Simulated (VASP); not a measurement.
# Cu3SbS4 (I-42m) in VASP: further runs, part 2 of 2

VASP 6.6.1. Earlier steps stand in the parts before.

## Step 4: Relaxation of cell and atoms, PBEsol

File INCAR:

```
PREC = Accurate
ENCUT = 600
EDIFF = 1E-6
ISMEAR = -1
SIGMA = 0.05
LREAL = F
LASPH = T
NELM = 60
ALGO = Normal
ISIF = 3
LWAVE = F
LCHARG = F
GGA = PS
IBRION = 2
NSW = 60
EDIFFG = -0.005
```

File KPOINTS:

```
Automatic mesh
0
Gamma
  5 5 5
```

File POSCAR:

```
Cu3SbS4
1.0
   -2.6955500000      2.6955500000      5.3816500000
    2.6955500000     -2.6955500000      5.3816500000
    2.6955500000      2.6955500000     -5.3816500000
Sb Cu S
1 3 4
Direct
    0.0000000000      0.0000000000      0.0000000000
    0.5000000000      0.5000000000      0.0000000000
    0.7500000000      0.2500000000      0.5000000000
    0.2500000000      0.7500000000      0.5000000000
    0.8746900000      0.3831500000      0.0000000000
    0.1253100000      0.1253100000      0.5084600000
    0.3831500000      0.8746900000      0.0000000000
    0.6168500000      0.6168500000      0.4915400000
```

Run with:

```
$ cat potpaw_PBE.64/Sb/POTCAR potpaw_PBE.64/Cu/POTCAR potpaw_PBE.64/S/POTCAR > POTCAR
$ mpirun -np 1 vasp_std > vasp.out
```

Run time: 26 min. Hardware: 1 thread of AMD EPYC 9R45 (Zen 5), shared host; peak memory 0.47 GiB.

It converged, with:

- Free energy: -37.0652 eV
- Relaxed volume: 19.03 Å³/atom
- Relaxed cell: a = 6.534 Å, b = 6.534 Å, c = 6.534 Å, α = 131.72°, β = 131.72°, γ = 70.68°
- Space group after relaxing (to 0.05 Å): I-42m (No. 121)
- Energy gained by relaxing: 23.6 meV/atom
- Ionic steps: 16
- Pressure after relaxing: 0.0 GPa
- Largest force after relaxing: 0.004 eV/Å
- Band gap on the k mesh: none (metal or under the smearing width)

Forces in eV/Å, atoms in the order of the input:
```
Sb   0.000  0.000  0.000
Cu   0.000  0.000  0.000
Cu   0.000  0.000  0.000
Cu   0.000  0.000  0.000
S   -0.001  0.001  0.004
S   -0.001 -0.001 -0.004
S    0.001 -0.001  0.004
S    0.001  0.001 -0.004
```

The path:
| step | energy change (eV) | largest force (eV/Å) | pressure (GPa) | volume (Å³) |
| --- | --- | --- | --- | --- |
| 1 | 0.0000 | 0.8650 | -1.29 | 156.41 |
| 2 | -0.1277 | 0.4937 | -0.17 | 152.88 |
| 3 | -0.1570 | 0.1319 | 2.13 | 148.11 |
| 4 | -0.1661 | 0.2022 | 1.56 | 149.51 |
| 5 | -0.1869 | 0.0668 | -0.47 | 153.07 |
| 6 | -0.1878 | 0.0734 | -0.37 | 152.44 |
| 7 | -0.1877 | 0.0794 | -0.12 | 152.20 |
| 8 | -0.1877 | 0.0774 | -0.12 | 152.27 |
| 9 | -0.1878 | 0.0752 | -0.10 | 152.36 |
| 10 | -0.1889 | 0.0326 | -0.05 | 152.18 |
| 11 | -0.1890 | 0.0207 | 0.05 | 151.98 |
| 12 | -0.1891 | 0.0071 | 0.03 | 152.05 |
| 13 | -0.1891 | 0.0060 | 0.09 | 152.06 |
| 14 | -0.1891 | 0.0162 | 0.00 | 152.12 |
| 15 | -0.1891 | 0.0081 | 0.06 | 152.07 |
| 16 | -0.1891 | 0.0045 | -0.03 | 152.27 |

Final structure:
```cif
data_structure
_symmetry_space_group_name_H-M 'P 1'
_symmetry_Int_Tables_number 1
_cell_length_a 6.5342
_cell_length_b 6.5342
_cell_length_c 6.5342
_cell_angle_alpha 131.718
_cell_angle_beta 131.718
_cell_angle_gamma 70.675
_cell_volume 152.27
loop_
_atom_site_label
_atom_site_type_symbol
_atom_site_fract_x
_atom_site_fract_y
_atom_site_fract_z
_atom_site_occupancy
Sb1 Sb 0.00000 0.00000 0.00000 1
Cu1 Cu 0.50000 0.50000 0.00000 1
Cu2 Cu 0.75000 0.25000 0.50000 1
Cu3 Cu 0.25000 0.75000 0.50000 1
S1 S 0.86694 0.40018 0.00000 1
S2 S 0.13306 0.13306 0.53324 1
S3 S 0.40018 0.86694 0.00000 1
S4 S 0.59982 0.59982 0.46676 1
```

Levels at points of the mesh, in eV from the Fermi level:
```
           k point  band 29  band 30  band 31  band 32  band 33  band 34
(0.00, 0.00, 0.00)    -0.35     0.19     0.19     0.20     1.33     2.68
```

Caveat: the PAW data sets were made with another functional, which shifts forces and pressure a little; the run has no spin polarisation.

## Step 5: Relaxation of cell and atoms, RPBE

INCAR, as its differences from that of step 4:

```diff
@@ -12,3 +12,3 @@
 LCHARG = F
-GGA = PS
+GGA = RP
 IBRION = 2
```

KPOINTS is that of step 4.

POSCAR is that of step 4.

Potentials or basis: VASP PAW PBE potentials, release 64 (Sb, Cu, S).

Run with:

```
$ cat potpaw_PBE.64/Sb/POTCAR potpaw_PBE.64/Cu/POTCAR potpaw_PBE.64/S/POTCAR > POTCAR
$ mpirun -np 1 vasp_std > vasp.out
```

OUTCAR:

```text
PREC = Accurate
   ENCUT = 600
   EDIFF = 1E-6
   ISMEAR = -1
   LREAL = F
   LASPH = T
   NELM = 60
   ISIF = 3
   GGA = RP
   IBRION = 2
   NSW = 60
   EDIFFG = -0.005

 ion  position               nearest neighbor table
   1  0.000  0.000  0.000-   5 2.38   7 2.38   8 2.38   6 2.38
   2  0.500  0.500  0.000-   5 2.33   6 2.33   7 2.33   8 2.33
   3  0.750  0.250  0.500-   5 2.31   6 2.31   8 2.31   7 2.31
   4  0.250  0.750  0.500-   6 2.31   7 2.31   8 2.31   5 2.31
   5  0.875  0.383  0.000-   4 2.31   3 2.31   2 2.33   1 2.38
   6  0.125  0.125  0.508-   3 2.31   4 2.31   2 2.33   1 2.38
   7  0.383  0.875  0.000-   3 2.31   4 2.31   2 2.33   1 2.38
   8  0.617  0.617  0.492-   3 2.31   4 2.31   2 2.33   1 2.38

  LATTYP: Found a body centered tetragonal cell.
 ALAT       =     5.3911000000
 C/A-ratio  =     1.9964942220

  Lattice vectors:

 A1 = (  -2.6955500000,   2.6955500000,   5.3816500000)
 A2 = (   2.6955500000,  -2.6955500000,   5.3816500000)
 A3 = (   2.6955500000,   2.6955500000,  -5.3816500000)

Analysis of symmetry for initial positions (statically):
=====================================================================
 Subroutine PRICEL returns:
 Original cell was already a primitive cell.

 Routine SETGRP: Setting up the symmetry group for a
 body centered tetragonal supercell.

 Subroutine GETGRP returns: Found  8 space group operations
 (whereof  8 operations were pure point group operations)
 out of a pool of 16 trial point group operations.

[... 170 lines left out ...]

 E-fermi :   5.7057     XC(G=0):  -9.6843

 val. band max:        5.6505925691   @ k =   0.0000   0.0000   0.0000
 cond. band min:       5.9357035743   @ k =   0.4000   0.4000   0.0000
 fundamental gap:      0.2851110051
 Fermi energy:         5.7057065440

 k-point     1 :       0.0000    0.0000    0.0000
  band No.  band energies     occupation
      1      -9.6250      2.00000
      2      -7.7448      2.00000
      3      -7.7284      2.00000
      4      -7.7284      2.00000
      5      -4.0928      2.00000
      6      -0.3359      2.00000
[... 828 lines left out ...]
  FREE ENERGIE OF THE ION-ELECTRON SYSTEM (eV)
  ---------------------------------------------------
  free  energy   TOTEN  =       -30.6712236673 eV

  energy  without entropy=      -30.6559604988  energy(sigma->0) =      -30.66359208

[... ionic steps 4 to 18 ...]

--------------------------------------- Ionic step       19  -------------------------------------------

 number of electron      61.9999988 magnetization

------------------------ aborting loop because EDIFF is reached ----------------------------------------
[... 79 lines left out ...]
--------------------------------------- Ionic step       21  -------------------------------------------

 number of electron      61.9999989 magnetization

 Free energy of the ion-electron system (eV)
  ---------------------------------------------------
  ext. energy  EPLUGINS =         0.00000000
  ---------------------------------------------------
  free energy    TOTEN  =       -30.69589198 eV

  energy without entropy =      -30.67372865  energy(sigma->0) =      -30.68481032

 E-fermi :   4.8453     XC(G=0):  -9.3960

 val. band max:        4.8351542712   @ k =  -0.4000   0.4000   0.0000
 cond. band min:       4.8950362872   @ k =  -0.2000   0.2000   0.0000
 fundamental gap:      0.0598820159
 Fermi energy:         4.8452844480

 k-point     1 :       0.0000    0.0000    0.0000
  band No.  band energies     occupation
      1      -9.6174      2.00000
      2      -8.0770      2.00000
      3      -8.0649      2.00000
      4      -8.0649      2.00000
      5      -4.5137      2.00000
      6      -0.5678      2.00000
[... 744 lines left out ...]
  FREE ENERGIE OF THE ION-ELECTRON SYSTEM (eV)
  ---------------------------------------------------
  free  energy   TOTEN  =       -30.6958919820 eV

  energy  without entropy=      -30.6737286526  energy(sigma->0) =      -30.68481032

 reached required accuracy - stopping structural energy minimisation
```

CONTCAR:

```text
Cu3SbS4
   1.00000000000000
    -2.7509444476861065    2.7509444476861065    5.4940294615022198
     2.7509444476861065   -2.7509444476861065    5.4940294615022198
     2.7509444476861065    2.7509444476861065   -5.4940294615022198
  Sb              Cu              S
     1     3     4
Direct
     0.0000000000000000    0.0000000000000000    0.0000000000000000
     0.5000000000000000    0.5000000000000000    0.0000000000000000
     0.7500000000000000    0.2500000000000000    0.5000000000000000
     0.2500000000000000    0.7500000000000000    0.5000000000000000
     0.8690045276018307    0.3947505452404523    0.0000000000000000
     0.1309954723981692    0.1309954723981692    0.5257460176386216
     0.3947505452404523    0.8690045276018307    1.0000000000000000
     0.6052494547595474    0.6052494547595474    0.4742539823613782

  0.00000000E+00  0.00000000E+00  0.00000000E+00
  0.00000000E+00  0.00000000E+00  0.00000000E+00
  0.00000000E+00  0.00000000E+00  0.00000000E+00
  0.00000000E+00  0.00000000E+00  0.00000000E+00
  0.00000000E+00  0.00000000E+00  0.00000000E+00
  0.00000000E+00  0.00000000E+00  0.00000000E+00
  0.00000000E+00  0.00000000E+00  0.00000000E+00
  0.00000000E+00  0.00000000E+00  0.00000000E+00
```

Run time: 32 min. Hardware: 1 thread of AMD EPYC 9R45 (Zen 5), shared host; peak memory 0.47 GiB.

What came out:

| Property | Result |
| --- | --- |
| Free energy | -30.6959 eV |
| Relaxed volume | 20.79 Å³/atom |
| Relaxed cell | a = 6.732 Å, b = 6.732 Å, c = 6.732 Å, α = 131.76°, β = 131.76°, γ = 70.61° |
| Space group after relaxing (to 0.05 Å) | I-42m (No. 121) |
| Energy gained by relaxing | 28.3 meV/atom |
| Ionic steps | 21 |
| Pressure after relaxing | 0.0 GPa |
| Band gap on the k mesh | none (metal or under the smearing width) |

Forces in eV/Å, atoms in the order of the input:
```
Sb   0.000  0.000  0.000
Cu   0.000  0.000  0.000
Cu   0.000  0.000  0.000
Cu   0.000  0.000  0.000
S    0.002 -0.002  0.001
S    0.002  0.002 -0.001
S   -0.002  0.002  0.001
S   -0.002 -0.002 -0.001
```

Step by step:
| step | energy change (eV) | largest force (eV/Å) | pressure (GPa) | volume (Å³) |
| --- | --- | --- | --- | --- |
| 1 | 0.0000 | 0.7148 | 4.95 | 156.41 |
| 2 | -0.1948 | 0.1922 | -1.52 | 170.49 |
| 3 | -0.2018 | 0.2581 | -0.30 | 167.70 |
| 4 | -0.2019 | 0.2511 | -0.39 | 167.93 |
| 5 | -0.2140 | 0.1803 | -0.11 | 167.18 |
| 6 | -0.2247 | 0.0386 | 0.41 | 165.31 |
| 7 | -0.2249 | 0.0473 | 0.41 | 165.55 |
| 8 | -0.2259 | 0.0305 | -0.21 | 166.93 |
| 9 | -0.2263 | 0.0273 | -0.14 | 166.38 |
| 10 | -0.2262 | 0.0284 | 0.04 | 166.25 |
| 11 | -0.2262 | 0.0277 | 0.04 | 166.31 |
| 12 | -0.2263 | 0.0274 | 0.00 | 166.35 |
| 13 | -0.2263 | 0.0267 | 0.06 | 166.36 |
| 14 | -0.2264 | 0.0164 | 0.02 | 166.45 |
| 15 | -0.2264 | 0.0126 | -0.04 | 166.51 |
| 16 | -0.2264 | 0.0114 | -0.01 | 166.35 |
| 17 | -0.2264 | 0.0116 | -0.01 | 166.32 |
| 18 | -0.2264 | 0.0073 | 0.09 | 166.26 |
| 19 | -0.2264 | 0.0071 | 0.06 | 166.27 |
| 20 | -0.2264 | 0.0058 | 0.07 | 166.28 |
| 21 | -0.2264 | 0.0026 | 0.03 | 166.31 |

Final structure:
```
Sb Cu S
1.0
    -2.75094    2.75094    5.49403
     2.75094   -2.75094    5.49403
     2.75094    2.75094   -5.49403
Sb Cu S
1 3 4
Direct
  0.00000 0.00000 0.00000
  0.50000 0.50000 0.00000
  0.75000 0.25000 0.50000
  0.25000 0.75000 0.50000
  0.86900 0.39475 0.00000
  0.13100 0.13100 0.52575
  0.39475 0.86900 0.00000
  0.60525 0.60525 0.47425
```

Caveat: the PAW data sets were made with another functional, which shifts forces and pressure a little; the run has no spin polarisation. With open d or f shells a metallic result of RPBE can be an artefact of self-interaction; +U or a hybrid may open a gap.

## Step 6: Summary

| level | potentials or basis | gap on the mesh (eV) | pressure (GPa) | relaxed volume (Å³/atom) |
| --- | --- | --- | --- | --- |
| LDA | VASP PAW LDA potentials, release 64 (Sb, Cu, S) | none | 0.0 | 18.43 |
| PBE | VASP PAW PBE potentials, release 64 (Sb, Cu, S) | none | 0.0 | 20.04 |
| PBEsol | VASP PAW PBE potentials, release 64 (Sb, Cu, S) | none | 0.0 | 19.03 |
| RPBE | VASP PAW PBE potentials, release 64 (Sb, Cu, S) | none | 0.0 | 20.79 |

Alike in all rows: task relaxation of cell and atoms; no spin polarisation; cell relaxed; k mesh 5 × 5 × 5; cutoff (eV) 600; smearing fermi-dirac 0.05 eV.

Caveats: the run has no spin polarisation; the PAW data sets were made with another functional, which shifts forces and pressure a little (some runs).

Total energies depend on the potentials used, so only differences within one code and one set of settings carry meaning.
